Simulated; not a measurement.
# Ta2O5 (P2/m): notebook

The runs below take Ta2O5 through relaxation of cell and atoms, with revPBE, RPBE.

Program: an electronic-structure code. These are calculated values, not measurements. Logs are shortened: lines on timing, memory, paths and dates and some standing lists are left out, and cuts for length are marked.

## (1) The structure

The structure is monoclinic, space group P2/m (No. 10). Conventional cell: a = 3.841 Å, b = 3.863 Å, c = 6.778 Å, α = 90.00°, β = 105.57°, γ = 90.00°. Ta (site symmetry m) is surrounded by 5 O at 1.90 to 2.00 Å. Around O (site symmetry 2/m) lie 2 Ta at 1.90 Å. O (site symmetry m) has 3 Ta at 1.98 to 2.21 Å as nearest neighbours. O (site symmetry m) has 2 Ta at 1.93 Å as nearest neighbours.

The cell comes from a database or a generator and needn't be the stable form of this composition.

## (2) Relaxation of cell and atoms, revPBE

input.yaml

```yaml
crystal:
  lattice:
    - [3.8414080139, 0.0, 0.0]
    - [0.0, 3.86271575, 0.0]
    - [-1.8189421445, 0.0, 6.5289594201]
  atoms:
    - { symbol: Ta, position: [0.35046927, 0.0, 0.20868547] }
    - { symbol: Ta, position: [0.64953073, 0.0, 0.79131453] }
    - { symbol: O, position: [0.5, 0.0, 0.5] }
    - { symbol: O, position: [0.81023943, 0.0, 0.12937875] }
    - { symbol: O, position: [0.18976057, 0.0, 0.87062125] }
    - { symbol: O, position: [0.3378757, 0.5, 0.20167071] }
    - { symbol: O, position: [0.6621243, 0.5, 0.79832929] }
hamiltonian:
  xc: revpbe
  pseudopotentials: { kind: paw }
kpoints:
  mp_grid: { grid: [5, 5, 3] }
scf:
  occupations: { method: fermi_dirac, width: 0.05 }
output:
  forces: true
  stress: true
  eigenvalues: true
  write_density: true
  write_potential: true
  elf: true
  volumetric_format: npy
relax:
  f_tol: 0.01
  max_steps: 40
  cell: { stress_tol: 0.05 }
```

Potentials or basis: built-in PAW.

On the command line:

```console
dft run input.yaml --threads 4 --pin off --max-ram 11264MiB --backend cpu --events-out ev --progress --plain --runs-dir out
```

Standard output:

```text
Warning: RAYON_NUM_THREADS=4 ignored (pool sized by the plan → 4); use --threads N
Engine: dft, aarch64-unknown-linux-gnu
Pseudopotentials: kind: paw
Pseudopotential: Ta, paw, valence charge 13, recommended cutoff 420 eV (normal), Ta.paw
Pseudopotential: O, paw, valence charge 6, recommended cutoff 420 eV (normal), O.paw
Functional definition: revPBE
  parameter kappa = 1.245
  parameter beta = 0.06672455060314922
  exchange = pbe_x(kappa = kappa, mu = beta*pi^2/3)
  correlation = pbe_c(beta = beta)
Crystal: 7 atoms, lattice volume = 96.878 Å³
Basis set: ecut = 420 eV, 1913 PW (Γ), exchange–correlation on 54×54×96 points (8 copies of the dense FFT grid, shifted against one another)
Bands: 35, of which v1, the nominal top of the filled ones, is band 28 counted from 1 (27 counted from 0)
Symmetry: 4 space group operations
Space group: P2/m (ITA 10), of the structure as read, at distance tolerance 4.6e-5 Å
k-points: 24 of 75
Non-local potential: Ta, projectors of the file, l = 0: 3, l = 1: 2, l = 2: 2, l = 3: 1
Non-local potential: O, projectors of the file, l = 0: 2, l = 1: 2, l = 2: 1
PAW form: soft (Blöchl's): semilocal exchange-correlation on the pseudo side does not see the compensation charge
PAW frozen core: Ta, regenerated for the run's functional, and the local potential with it (the file was generated under x = pbe(κ = 0.804, μ = 0.2195149727645171), c = pbe(β = 0.06672455060314922))
PAW frozen core: O, regenerated for the run's functional, and the local potential with it (the file was generated under x = pbe(κ = 0.804, μ = 0.2195149727645171), c = pbe(β = 0.06672455060314922))
PAW one-centre angular grid: Ta, 590 points (default); XC on 64 Gauss nodes
PAW one-centre angular grid: O, 110 points (default); XC on 64 Gauss nodes
Initial density: superposition of atomic densities (neutral atoms: chi_scale 0, normalization atom), corrected by the library's trained network
Initial wavefunctions: pseudopotential atomic-orbital guess
Functional: x = revpbe(κ = 1.245, μ = 0.2195149727645171), c = pbe(β = 0.06672455060314922)
SCF iter   1: F=—  HF=-22733.395123 eV  |F-HF|=—  |Δ(HF+E_count)|=         —  Δρ=4.15e-3  dr2=1.29e-2  ethr=1.77e-3  ⟨swp⟩=5.9  Hψ=3505  notcnv=0
preconditioner: auto → Resta (q_TF=auto, 2.490 Å⁻¹)  ε∞=5.3  [insulator: Δε(μ)=2.447 eV  Ē_g=11.501 eV  σ=0.050 eV  W_gap=1.00  n_scr=26 (ndim 8)  ℏωp=23.9 eV  f_vac=0.158  D(μ)=0.00/eV (n_scr^D=0)  ε∞_Penn≈5.3]
SCF iter   2: F=—  HF=-22733.394917 eV  |F-HF|=—  |Δ(HF+E_count)|=   2.06e-4  Δρ=1.94e-3  dr2=2.06e-3  ethr=2.30e-5  ⟨swp⟩=2.0  Hψ=1534  notcnv=0  defer=12
SCF iter   3: F=—  HF=-22733.395543 eV  |F-HF|=—  |Δ(HF+E_count)|=   6.26e-4  Δρ=9.86e-4  dr2=7.34e-4  ethr=3.69e-6  ⟨swp⟩=2.4  Hψ=1146  notcnv=0  defer=12
SCF iter   4: F=—  HF=-22733.395873 eV  |F-HF|=—  |Δ(HF+E_count)|=   3.30e-4  Δρ=1.76e-4  dr2=4.01e-5  ethr=1.31e-6  ⟨swp⟩=2.0  Hψ=1168  notcnv=0  defer=12
SCF iter   5: F=—  HF=-22733.394860 eV  |F-HF|=—  |Δ(HF+E_count)|=   1.01e-3  Δρ=1.82e-4  dr2=2.83e-5  ethr=7.16e-8  ⟨swp⟩=2.0  Hψ=1295  notcnv=0  defer=12
SCF iter   6: F=—  HF=-22733.394859 eV  |F-HF|=—  |Δ(HF+E_count)|=   5.20e-7  Δρ=3.36e-5  dr2=1.35e-6  ethr=5.05e-8  ⟨swp⟩=2.0  Hψ=1253  notcnv=0  defer=12
SCF iter   7: F=—  HF=-22733.394861 eV  |F-HF|=—  |Δ(HF+E_count)|=   1.89e-6  Δρ=1.61e-5  dr2=2.90e-7  ethr=2.40e-9  ⟨swp⟩=2.0  Hψ=1210  notcnv=0  defer=12
SCF iter   8: F=—  HF=-22733.394861 eV  |F-HF|=—  |Δ(HF+E_count)|=   1.48e-7  Δρ=1.21e-5  dr2=1.20e-7  ethr=1.79e-10  ⟨swp⟩=14.3  Hψ=6034  notcnv=0
SCF iter   9: F=-22733.394861 eV  HF=-22733.394861 eV  |F-HF|=1.13e-8  |Δ(HF+E_count)|=   1.73e-8  Δρ=2.09e-6  dr2=4.74e-9  ethr=1.79e-10  ⟨swp⟩=9.6  Hψ=5402  notcnv=0
SCF 1 converged in 9 iterations: F = -22733.394861 eV  dr2 = 4.74e-9
relax step   1: F+E_penalty+E_count = -22733.39486132 eV  Δ(F+E_penalty+E_count) = +0.000e0 eV  max|allowed force component| = 1.007e-1 eV/Å  Δτ_max = 0.0000 Å  P = +6.825 GPa  Ω = 96.878 Å³  (9 SCF iters, dr2 threshold 1.00e-7 eV, accepted)
Crystal: 7 atoms, lattice volume = 100.189 Å³
Basis set: ecut = 420 eV, 1981 PW (Γ), exchange–correlation on 54×54×96 points (8 copies of the dense FFT grid, shifted against one another)
Initial density: handed on by an earlier stage of this run
Initial wavefunctions: those handed on with the density
iter 1 solved again at ethr=5.35e-5 eV; its pass at ethr=3.10e-3 eV (dr2=2.99e-2 eV) is discarded
SCF iter   1: F=—  HF=-22733.454650 eV  |F-HF|=—  |Δ(HF+E_count)|=         —  Δρ=5.82e-3  dr2=3.07e-2  ethr=5.35e-5  ⟨swp⟩=1.2  Hψ=4566  notcnv=0
preconditioner: auto → Resta (q_TF=auto, 2.476 Å⁻¹)  ε∞=5.4  [insulator: Δε(μ)=2.330 eV  Ē_g=11.198 eV  σ=0.050 eV  W_gap=1.00  n_scr=26 (ndim 8)  ℏωp=23.5 eV  f_vac=0.176  D(μ)=0.00/eV (n_scr^D=0)  ε∞_Penn≈5.4]
SCF iter   2: F=—  HF=-22733.447052 eV  |F-HF|=—  |Δ(HF+E_count)|=   7.60e-3  Δρ=2.12e-3  dr2=6.92e-3  ethr=5.35e-5  ⟨swp⟩=2.0  Hψ=1381  notcnv=0
SCF iter   3: F=—  HF=-22733.445705 eV  |F-HF|=—  |Δ(HF+E_count)|=   1.35e-3  Δρ=1.12e-3  dr2=2.06e-3  ethr=1.23e-5  ⟨swp⟩=2.5  Hψ=1156  notcnv=0
SCF iter   4: F=—  HF=-22733.445338 eV  |F-HF|=—  |Δ(HF+E_count)|=   3.66e-4  Δρ=3.78e-4  dr2=1.99e-4  ethr=3.67e-6  ⟨swp⟩=2.0  Hψ=1263  notcnv=0
SCF iter   5: F=—  HF=-22733.444308 eV  |F-HF|=—  |Δ(HF+E_count)|=   1.03e-3  Δρ=3.87e-4  dr2=1.30e-4  ethr=3.55e-7  ⟨swp⟩=2.0  Hψ=1318  notcnv=0
[... 48 lines left out ...]
SCF iter   2: F=—  HF=-22733.460605 eV  |F-HF|=—  |Δ(HF+E_count)|=   1.64e-5  Δρ=4.37e-4  dr2=1.22e-4  ethr=5.54e-7  ⟨swp⟩=1.0  Hψ=840  notcnv=0
SCF iter   3: F=—  HF=-22733.459565 eV  |F-HF|=—  |Δ(HF+E_count)|=   1.04e-3  Δρ=2.06e-4  dr2=3.71e-5  ethr=2.18e-7  ⟨swp⟩=2.3  Hψ=1417  notcnv=0
SCF iter   4: F=—  HF=-22733.459558 eV  |F-HF|=—  |Δ(HF+E_count)|=   6.90e-6  Δρ=3.99e-5  dr2=1.37e-6  ethr=6.62e-8  ⟨swp⟩=2.0  Hψ=1230  notcnv=0
SCF iter   5: F=—  HF=-22733.459560 eV  |F-HF|=—  |Δ(HF+E_count)|=   1.43e-6  Δρ=2.05e-5  dr2=3.32e-7  ethr=4.29e-10  ⟨swp⟩=11.3  Hψ=6651  notcnv=0
SCF iter   6: F=-22733.459560 eV  HF=-22733.459560 eV  |F-HF|=5.71e-8  |Δ(HF+E_count)|=   1.02e-7  Δρ=1.13e-5  dr2=1.14e-7  ethr=4.29e-10  ⟨swp⟩=10.1  Hψ=5666  notcnv=0
SCF 6 converged in 6 iterations: F = -22733.459560 eV  dr2 = 1.14e-7
relax step   6: F+E_penalty+E_count = -22733.45955962 eV  Δ(F+E_penalty+E_count) = +1.723e-4 eV  max|allowed force component| = 4.245e-3 eV/Å  Δτ_max = 0.0093 Å  P = +0.006 GPa  Ω = 99.919 Å³  energy of the carried Pulay correction = -3.655e-4 eV  (6 SCF iters, dr2 threshold 2.40e-7 eV, accepted)
iter 1 solved again at ethr=2.64e-8 eV; its pass at ethr=3.10e-3 eV (dr2=1.48e-5 eV) is discarded
SCF iter   1: F=—  HF=-22733.460890 eV  |F-HF|=—  |Δ(HF+E_count)|=         —  Δρ=5.94e-5  dr2=4.83e-7  ethr=2.64e-8  ⟨swp⟩=4.0  Hψ=6224  notcnv=0
SCF iter   2: F=—  HF=-22733.459960 eV  |F-HF|=—  |Δ(HF+E_count)|=   9.30e-4  Δρ=3.08e-5  dr2=2.39e-7  ethr=8.62e-10  ⟨swp⟩=3.0  Hψ=1795  notcnv=0
SCF iter   3: F=—  HF=-22733.459978 eV  |F-HF|=—  |Δ(HF+E_count)|=   1.83e-5  Δρ=2.05e-5  dr2=3.32e-8  ethr=4.26e-10  ⟨swp⟩=2.0  Hψ=1086  notcnv=0
SCF iter   4: F=—  HF=-22733.460000 eV  |F-HF|=—  |Δ(HF+E_count)|=   2.21e-5  Δρ=2.71e-6  dr2=2.40e-9  ethr=5.93e-11  ⟨swp⟩=2.0  Hψ=1225  notcnv=0
SCF iter   5: F=—  HF=-22733.460000 eV  |F-HF|=—  |Δ(HF+E_count)|=   2.98e-7  Δρ=1.25e-6  dr2=1.16e-9  ethr=4.29e-12  ⟨swp⟩=2.0  Hψ=1270  notcnv=0
SCF iter   6: F=—  HF=-22733.460000 eV  |F-HF|=—  |Δ(HF+E_count)|=  9.93e-10  Δρ=9.46e-7  dr2=5.87e-10  ethr=2.07e-12  ⟨swp⟩=2.0  Hψ=1268  notcnv=0
SCF iter   7: F=-22733.460000 eV  HF=-22733.460000 eV  |F-HF|=7.28e-11  |Δ(HF+E_count)|=   3.98e-9  Δρ=1.31e-7  dr2=1.23e-11  ethr=1.00e-12  ⟨swp⟩=5.2  Hψ=4573  notcnv=0
SCF 7 converged in 7 iterations: F = -22733.460000 eV  dr2 = 1.23e-11
relax step   7: F+E_penalty+E_count = -22733.46000038 eV  Δ(F+E_penalty+E_count) = -4.408e-4 eV  max|allowed force component| = 4.124e-3 eV/Å  Δτ_max = 0.0000 Å  P = +0.010 GPa  Ω = 99.919 Å³  stress off target by 4.06e-2 GPa  SCF on the basis re-selected at this cell (its energy is not comparable with the rows above)  (7 SCF iters)
basis re-selected at this cell: Δ(F+E_penalty+E_count) = -4.408e-4 eV, ΔP = +0.004 GPa vs the last step (what re-selecting the basis moved, of the pressure what is left beyond the Pulay correction that the steps carried, after the strain that the cell walked since its last selection, with what the two solves' SCF thresholds leave and, on support functions, any second-order correction that the steps lacked; it is no measure of the basis error at this ecutwfc). This SCF's stress stands 4.06e-2 GPa from its target on what of the cell is left free (relax.cell.stress_tol is 5.00e-2 GPa) and its largest allowed force component is 4.12e-3 eV/Å (relax.f_tol is 1.00e-2 eV/Å): within both
SCF converged after 7 iterations
Free energy (F): -22733.460000 eV
Harris-Foulkes:  -22733.460000 eV  (|F-HF|=7.28e-11)
Internal energy: -22733.460000 eV  (E = F + TS)
E sigma→0 (E₀):  -22733.460000 eV
Fermi energy:    7.907336 eV
--- Per-component energies (eV) ---
  E_band       = -562.750623
  E_kinetic    = 1598.602547
  E_local      = -4451.955509  (includes V_loc(G=0)·N_el)
  E_nonlocal   = 263.060939
  E_hartree    = 1651.436972
  E_xc         = -804.111521
  E_vxc        = -874.067565  (∫ρ·V_xc dr)
  E_paw        = -17606.115860  (= ΣΔE_a)
  E_vpaw       = -401.277352  (= ΣTr[D̂ρ^β])
  E_aug_tail   = 0.012293  (compensation charges beyond the density's cutoff)
  E_ewald      = -3384.273950
  E_core_change = -0.115910  (= ΣΔE_core)
  E_smearing   = -0.000000  (= −TS)
  E_closure    = 0.000000  (closes the sum)
  Σ components = -22733.460000   (vs F -22733.460000, Δ=0.00e0)
--- Forces (eV/Å), atoms counted from 1 ---
  atom   1  Ta     0.00021160     0.00000000     0.00412386
  atom   2  Ta    -0.00021160     0.00000000    -0.00412386
  atom   3  O      0.00000000     0.00000000     0.00000000
  atom   4  O      0.00051793     0.00000000     0.00026389
  atom   5  O     -0.00051793     0.00000000    -0.00026389
  atom   6  O      0.00045208     0.00000000    -0.00143322
  atom   7  O     -0.00045208    -0.00000000     0.00143322
  max |Σ_I F_I| component: 5.42e-20 eV/Å
--- Stress (GPa, compression-positive) ---
        0.006463       0.000000      -0.033558
        0.000000       0.016460       0.000000
       -0.033558       0.000000       0.007624
  P = ⅓ Tr σ = 0.0102 GPa (0.102 kbar)
--- Band table (eV; the first three rows and the last of 24) ---
  k-point 0: bands = ["-61.1611", "-61.1546", "-27.8775", "-27.7124", "-27.6687", "-27.6638", "-27.5288", "-27.5118", "-11.5506", "-10.7986", "-10.2434", "-10.1641", "-10.1373", "1.8411", "1.9736", "2.0223", "3.7074", "3.7317", "4.2847", "4.4447", "4.7073", "5.0851", "5.4254", "5.8212", "5.8918", "6.0361", "6.1796", "6.2291", "9.0714", "9.4273", "9.5692", "11.0363", "11.0884", "12.2450", "12.5028"]
  k-point 1: bands = ["-61.1608", "-61.1548", "-27.8336", "-27.7154", "-27.7137", "-27.6617", "-27.5267", "-27.5139", "-11.4337", "-10.8039", "-10.4251", "-10.1785", "-10.0592", "1.1097", "1.8906", "3.0220", "3.8173", "4.0600", "4.1726", "4.2022", "4.5437", "5.1564", "5.5913", "5.8831", "5.8970", "5.9206", "6.0358", "6.1354", "9.0447", "9.4574", "9.5604", "10.9331", "11.2217", "12.4316", "12.7521"]
  k-point 2: bands = ["-61.1609", "-61.1544", "-27.8758", "-27.7109", "-27.6673", "-27.6623", "-27.5664", "-27.5488", "-11.4988", "-10.7744", "-10.2214", "-9.7995", "-9.7269", "1.8501", "1.9945", "2.0524", "2.9832", "3.5273", "3.7179", "3.8387", "4.4546", "4.6852", "5.0424", "5.1099", "5.2034", "5.5661", "5.5907", "6.0528", "10.1956", "10.5350", "10.6141", "11.0885", "11.6157", "12.5144", "12.6414"]
  k-point 23: bands = ["-61.1577", "-61.1556", "-27.8628", "-27.8180", "-27.7222", "-27.6762", "-27.6168", "-27.6095", "-10.6886", "-10.2111", "-10.0303", "-8.9839", "-8.9424", "0.8362", "1.5908", "1.6392", "1.8564", "1.9281", "2.1668", "2.4594", "2.7781", "3.2289", "4.0231", "4.5547", "4.8294", "6.0946", "6.5991", "6.7089", "9.9483", "11.5649", "11.9985", "12.4617", "12.7887", "13.0780", "13.7876"]
--- Relaxed structure (5 steps of the walk, 5 accepted, 2 SCFs on fresh bases) ---
  F+E_penalty+E_count = -22733.46000038 eV   max|allowed force component| = 4.124e-3 eV/Å   (the final SCF, on the basis selected at the relaxed cell)
  cell:  # Å, volume = 99.9189 Å³
    - [3.881592059185689, -4.7725083944925274e-18, -0.021493467027059076]
    - [-4.798980810085172e-18, 3.898927402762433, 9.65627046478735e-18]
    - [-1.8745005300584465, 1.8581348228954576e-17, 6.612642373059961]
  atoms:
    - { symbol: Ta, position: [0.3541532250046304, 2.6455450035815016e-19, 0.20939036383033224] }
    - { symbol: Ta, position: [0.6458467749953698, -2.6455450035815093e-19, 0.7906096361696678] }
    - { symbol: O, position: [0.5000000000000001, 0.0, 0.5000000000000001] }
    - { symbol: O, position: [0.8139095620027932, 3.357227576071816e-19, 0.13027326852158647] }
    - { symbol: O, position: [0.18609043799720693, -3.357227576071819e-19, 0.8697267314784137] }
    - { symbol: O, position: [0.34839269762653385, 0.5, 0.20414712628238288] }
    - { symbol: O, position: [0.6516073023734662, 0.5, 0.7958528737176174] }
```

Run time: 11 s. Hardware: 4 threads of Arm Neoverse V2, shared host; peak memory 0.44 GiB.

What came out:

- Free energy: -22733.4600 eV
- Relaxed volume: 14.27 Å³/atom
- Relaxed cell: a = 3.882 Å, b = 3.899 Å, c = 6.873 Å, α = 90.00°, β = 106.14°, γ = 90.00°
- Space group after relaxing (to 0.05 Å): Cmmm (No. 65)
- Energy gained by relaxing: 9.3 meV/atom
- Ionic steps: 7
- Pressure after relaxing: 0.0 GPa
- Largest force after relaxing: 0.004 eV/Å
- Band gap on the k mesh: 2.34 eV, indirect (least direct gap 2.84 eV)

Forces in eV/Å, atoms in the order of the input:
```
Ta   0.000  0.000  0.004
Ta   0.000  0.000 -0.004
O    0.000  0.000  0.000
O    0.001  0.000  0.000
O   -0.001  0.000  0.000
O    0.000  0.000 -0.001
O    0.000  0.000  0.001
```

The path:
```
step  energy change (eV)  largest force (eV/Å)  volume (Å³)
   1              0.0000                0.1008        96.88
   2             -0.0494                0.0387       100.19
   3             -0.0519                0.0148        99.83
   4             -0.0522                0.0090        99.81
   5             -0.0649                0.0094        99.81
   6             -0.0647                0.0043        99.92
   7             -0.0651                0.0041        99.92
```

Final structure:
```xyz
7
Lattice="3.8816 0.0000 -0.0215 0.0000 3.8989 0.0000 -1.8745 0.0000 6.6126" Properties=species:S:1:pos:R:3 pbc="T T T"
Ta    0.9822    0.0000    1.3770
Ta    1.0249    0.0000    5.2141
O     1.0035    0.0000    3.2956
O     2.9151    0.0000    0.8440
O    -0.9080    0.0000    5.7472
O     0.9696    1.9495    1.3425
O     1.0374    1.9495    5.2487
```

Levels at points of the mesh, in eV from the valence-band top:
| k point | band 24 | band 25 | band 26 | band 27 | band 28 | band 29 | band 30 | band 31 | band 32 | band 33 |
| --- | --- | --- | --- | --- | --- | --- | --- | --- | --- | --- |
| (0.00, 0.00, 0.00) | -0.89 | -0.82 | -0.67 | -0.53 | -0.48 | 2.36 | 2.72 | 2.86 | 4.33 | 4.38 |

Caveat: odd divisions of the mesh miss points on the zone boundary, where band edges often lie, so the gap on the mesh can be too wide; the plane-wave basis is chosen anew once the cell has moved, so the energies of steps on either side of that aren't comparable; the pressure holds a Pulay correction of +0.5 GPa for the finite cutoff; spin-orbit coupling is left out, which moves the levels of the heavy elements; the PAW data sets come from PBE, with cores solved anew for the run's functional, which leaves a small shift of forces and pressure. A k mesh can miss the band edges.

(Part 1 of 2 ends here.)
